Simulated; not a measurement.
**ThSi2 under changes of volume**

One of the cells (19.732 Å³/atom); the others are scaled copies at fixed shape and fractional positions:

```xyz
3
Lattice="4.0114 0.0000 0.0000 -2.0057 3.4740 0.0000 0.0000 0.0000 4.2479" Properties=species:S:1:pos:R:3 pbc="T T T"
Th    0.0000    0.0000    0.0000
Si    2.0057    1.1580    2.1240
Si    0.0000    2.3160    2.1240
```

- Program: an electronic-structure code
- Functional: PBE
- Potentials or basis: all-electron LAPW, scalar-relativistic
- Cutoff: 230 eV (chosen from the basis error)
- Basis error allowed: 0.001 eV/atom
- k mesh: 8 × 8 × 6
- Occupations: fermi-dirac, width 0.05 eV
- Spin: no spin polarisation

| volume (Å³/atom) | energy over the lowest point (meV/atom) | pressure (GPa) |
| --- | --- | --- |
| 18.572 | 70.50 | 13.2 |
| 18.959 | 42.76 | 9.9 |
| 19.345 | 22.62 | 6.9 |
| 19.732 | ? | ? |
| 20.119 | 1.92 | 1.9 |
| 20.506 | 0.00 | -0.3 |

Task: What does the run at 19.732 Å³/atom give?

Result: Energy over the lowest point 9.28 meV/atom; pressure 4.3 GPa.

Worked out: A Birch-Murnaghan fit of order 3 (a polynomial in V^(-2/3)) to the other rows has its minimum at 20.46 Å³/atom with B0 = V·E''(V) = 107 GPa and B' = 4.9 at fixed shape and positions, which overstates the stiffness. It gives 9.24 meV/atom at 19.732 Å³/atom, against the run's 9.28, and -dE/dV = 4.2 GPa, against 4.3.

Energies are extrapolated to zero smearing.

Timing: 6 timed runs behind this (PBE single point; inputs of 3 atoms) needed 3.2 to 4 s of wall time each (median 3.5 s), on 4 threads of Intel Xeon 6975P-C (Granite Rapids). Launch command: `dft run input.yaml --threads 4 --pin off --max-ram 12288MiB --backend cpu --events-out ev --progress --plain --runs-dir out`. The hosts were shared with other jobs. The program was a development build.
